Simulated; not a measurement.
The system is LaP.

```
La P
1.0
     0.00000    3.01250    3.01250
     3.01250    0.00000    3.01250
     3.01250    3.01250    0.00000
La P
1 1
Direct
  0.00000 0.00000 0.00000
  0.50000 0.50000 0.50000
```

Base run:

| Quantity | Value |
| --- | --- |
| Program | unnamed code |
| Functional | PBEsol |
| Potentials or basis | all-electron LAPW, scalar-relativistic |
| Cutoff | 152 eV (chosen from the basis error) |
| Basis error allowed | 0.001 eV/atom |
| k mesh | 8 × 8 × 8 |
| Occupations | fermi-dirac, width 0.05 eV |
| Spin | no spin polarisation |

Its results: pressure -1.7 GPa.

Question: The run is repeated on the same cell with these changes: functional from PBEsol to LDA. What comes out?

Answer: Pressure -3.2 GPa.

LDA binds more tightly than PBEsol, so the same cell stands under less pressure.

Of two timed runs behind this (inputs of 2 atoms), the shorter took 4.5 s of wall time and the longer 4.8 s, on 2 threads of Intel Xeon Platinum 8488C (Sapphire Rapids). The hosts were shared, and the program was a development build.
